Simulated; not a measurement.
Here is a calculation.

The input input.yaml:

```yaml
crystal:
  lattice:
    - [3.49446173, 0.0, 0.0]
    - [0.0, 3.49446173, 0.0]
    - [0.0, 0.0, 6.11629389]
  atoms:
    - { symbol: Pt, position: [0.0, 0.5, 0.0] }
    - { symbol: Pt, position: [0.5, 0.0, 0.5] }
    - { symbol: S, position: [0.0, 0.0, 0.25] }
    - { symbol: S, position: [0.0, 0.0, 0.75] }
kpoints:
  mp_grid: { grid: [8, 8, 5] }
  band_path:
    path:
      - [0.0, 0.0, 0.0]
      - [0.0, 0.5, 0.0]
      - [0.5, 0.5, 0.0]
      - [0.0, 0.0, 0.0]
      - [0.0, 0.0, 0.5]
      - [0.0, 0.5, 0.5]
      - [0.5, 0.5, 0.5]
      - [0.0, 0.0, 0.5]
    npoints: 12
scf:
  occupations: { method: fermi_dirac, width: 0.05 }
hamiltonian:
  xc: pbesol
  pseudopotentials:
    kind: all_electron
    lapw: { basis_error: 0.002 }
    relativity: none
output:
  forces: true
  stress: true
  eigenvalues: true
```

Potentials or basis: all-electron LAPW, non-relativistic.

Run with:

```console
$ dft run input.yaml --threads 2 --pin off --max-ram 8192MiB --backend cpu --events-out ev --progress --plain --runs-dir out
```

Task: Predict the pressure.

Result: 13.4 GPa.

Task: What does it give for the band gap along the path?

Result: None (metal or under the smearing width).

Levels at the corners of the path, in eV from the Fermi level:
```csv
point,band 54,band 55,band 56,band 57,band 58,band 59
Γ,-2.44,-1.50,-1.20,3.14,3.14,4.35
X,-1.28,-0.86,-0.43,2.31,2.43,2.53
M,-2.61,-0.14,-0.05,-0.05,1.45,4.01
Γ,-2.44,-1.50,-1.20,3.14,3.14,4.35
Z,-1.85,-0.50,-0.50,1.35,1.35,5.73
R,-1.73,-1.66,-1.16,2.22,3.15,4.10
A,-1.32,-0.50,-0.50,1.39,1.39,3.42
Z,-1.85,-0.50,-0.50,1.35,1.35,5.73
```

Caveat: relativity is left out, which matters for the heavier elements; spin-orbit coupling is left out, which moves the levels of the heavy elements.

Cost: the PBEsol band structure behind this (4 atoms in its input) took 76 s of wall time on 2 threads of Intel Xeon at 2.5 GHz (Skylake/Cascade Lake), with a peak memory of 0.62 GiB. The host was shared, and the program was a development build.
